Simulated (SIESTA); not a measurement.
**CuO (Tenorite) in SIESTA: the effect of basis**

The system is CuO (Tenorite).

```
Cu O
1.0
     2.34465   -1.71340    0.00000
     2.34465    1.71340    0.00000
    -0.86055    0.00000    5.05944
Cu O
2 2
Direct
  0.49680 0.00320 0.50000
  0.00320 0.49680 0.00000
  0.40560 0.57140 0.75370
  0.57140 0.40560 0.25370
```

Alike in all runs:

```yaml
Program: SIESTA 5.4.2
Task: band structure
Functional: PBEsol
Potentials_or_basis: PseudoDojo 0.4 standard (PBEsol files)
Grid_cutoff: 800 Ry
Energy_shift: 0.003 Ry
k_mesh: 10 × 10 × 5
Occupations: fermi-dirac, width 0.05 eV
Spin: no spin polarisation
```

**Question.** One run gave: pressure -3.4 GPa; largest force 0.91 eV/Å. Which basis did it use?
A. TZDP
B. DZP
C. SZP
D. TZP
E. DZ

**Answer.** E.

| basis | pressure (GPa) | largest force (eV/Å) |
| --- | --- | --- |
| SZ | 5.7 | 1.10 |
| SZP | 0.7 | 0.84 |
| DZ | -3.4 | 0.91 |
| DZP | -1.5 | 0.78 |
| TZP | -2.4 | 0.77 |
| TZDP | -2.8 | 0.77 |

Caveats: short orbitals over semicore shells can move pressures by several GPa; the basis of atomic orbitals isn't converged, which shifts pressures, moduli and gaps; the run has no spin polarisation; the basis has no polarisation orbitals (some runs); forces of over 1 eV/Å show positions far from the minimum, so gaps and moduli don't describe the material at rest (some runs).

Cost: 6 timed runs behind this (PBEsol band structure; inputs of 4 atoms) took 29 s to 3.5 min of wall time each (median 85 s), on one thread of AMD EPYC 7R43 (Zen 3). Launch command of the longest: `siesta CuO.fdf > CuO.out 2>&1`. The hosts were shared with other jobs.
